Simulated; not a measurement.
## TaS2 under changes of volume

One of the cells (20.191 Å³/atom); the others are scaled copies at fixed shape and fractional positions:

```xyz
6
Lattice="3.3385 0.0000 0.0000 -1.6693 2.8912 0.0000 0.0000 0.0000 12.5511" Properties=species:S:1:pos:R:3 pbc="T T T"
Ta    0.0000    0.0000    9.4133
Ta    0.0000    0.0000    3.1378
S     0.0000    1.9275    4.6874
S     1.6693    0.9637   10.9630
S     1.6693    0.9637    7.8637
S     0.0000    1.9275    1.5881
```

The cell is a database's computed one.

| Property | Result |
| --- | --- |
| Program | unnamed code |
| Functional | PBE |
| Dispersion | D3(BJ) |
| Potentials or basis | built-in PAW |
| Cutoff | 420 eV (not typed: the program's choice for these potentials) |
| k mesh | 9 × 9 × 3 |
| Occupations | fermi-dirac, width 0.05 eV |
| Spin | no spin polarisation |

| volume (Å³/atom) | energy over the lowest point (meV/atom) | pressure (GPa) | largest force (eV/Å) |
| --- | --- | --- | --- |
| 18.980 | ? | ? | ? |
| 19.384 | 5.44 | 3.7 | 0.870 |
| 19.788 | 0.00 | 0.8 | 0.526 |
| 20.191 | 1.42 | -1.8 | 0.207 |
| 20.595 | 9.03 | -4.1 | 0.089 |
| 20.999 | 22.19 | -6.2 | 0.364 |
| 21.403 | 40.35 | -8.1 | 0.619 |

Problem. What does the run at 18.980 Å³/atom give?

Solution. Energy over the lowest point 18.53 meV/atom; pressure 6.8 GPa; largest force 1.242 eV/Å.

Worked out: A Birch-Murnaghan fit of order 3 (a polynomial in V^(-2/3)) to the other rows has its minimum at 19.90 Å³/atom with B0 = V·E''(V) = 130 GPa and B' = 4.3 at fixed shape and positions, which overstates the stiffness. It gives 18.54 meV/atom at 18.980 Å³/atom, against the run's 18.53, and -dE/dV = 6.8 GPa, against 6.8.

Energies are extrapolated to zero smearing.

Caveats: forces of over 1 eV/Å show positions far from the minimum, so gaps and moduli don't describe the material at rest (some runs).

Time and hardware: 7 timed runs behind this (PBE+D3(BJ) single point; inputs of 6 atoms) took 2.2 to 3.2 s of wall time each (median 2.4 s), on 2 threads of Arm Neoverse V2. Launch command: `dft run input.yaml --threads 2 --pin off --max-ram 5120MiB --backend cpu --events-out ev --progress --plain --runs-dir out`. The hosts were shared, and the program was a development build.
